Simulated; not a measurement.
## IrO2: single point with PBE

Crystal: IrO2.

```
CELL_PARAMETERS angstrom
4.90337 0.00000 0.00000
0.00000 4.90337 0.00000
0.00000 0.00000 4.90337
ATOMIC_POSITIONS crystal
Ir 0.00000 0.00000 0.00000
Ir 0.00000 0.50000 0.50000
Ir 0.50000 0.00000 0.50000
Ir 0.50000 0.50000 0.00000
O 0.34987 0.34987 0.34987
O 0.65013 0.84987 0.15013
O 0.15013 0.65013 0.84987
O 0.84987 0.15013 0.65013
O 0.65013 0.65013 0.65013
O 0.34987 0.15013 0.84987
O 0.84987 0.34987 0.15013
O 0.15013 0.84987 0.34987
```

Measurements of this composition are mostly on another form, of space group No. 136.

| Item | Value |
| --- | --- |
| Program | unnamed code |
| Task | single point |
| Functional | PBE |
| Potentials or basis | built-in PAW |
| Cutoff | 420 eV (not typed: the program's choice for these potentials) |
| k mesh | 5 × 5 × 5 |
| Occupations | fermi-dirac, width 0.05 eV |
| Spin | no spin polarisation |

- Pressure: 2.9 GPa
- Largest force: 0.030 eV/Å
- Band gap on the k mesh: none (metal or under the smearing width)

Forces in eV/Å, atoms in the order of the input:
```
Ir   0.000  0.000  0.000
Ir   0.000  0.000  0.000
Ir   0.000  0.000  0.000
Ir   0.000  0.000  0.000
O   -0.017 -0.017 -0.017
O    0.017 -0.017  0.017
O    0.017  0.017 -0.017
O   -0.017  0.017  0.017
O    0.017  0.017  0.017
O   -0.017  0.017 -0.017
O   -0.017 -0.017  0.017
O    0.017 -0.017 -0.017
```

Levels at points of the mesh, in eV from the Fermi level:
| k point | band 55 | band 56 | band 57 | band 58 | band 59 | band 60 | band 61 | band 62 |
| --- | --- | --- | --- | --- | --- | --- | --- | --- |
| (0.00, 0.00, 0.00) | -1.90 | -1.90 | -1.27 | 0.13 | 0.13 | 0.13 | 1.18 | 1.18 |

It took 2.4 s on 4 threads of Arm Neoverse V1, on a shared host, peak memory 0.51 GiB.

Caveat: the pressure holds a Pulay correction of +0.9 GPa for the finite cutoff. Spin-orbit coupling is left out, which matters for the levels of Ir.
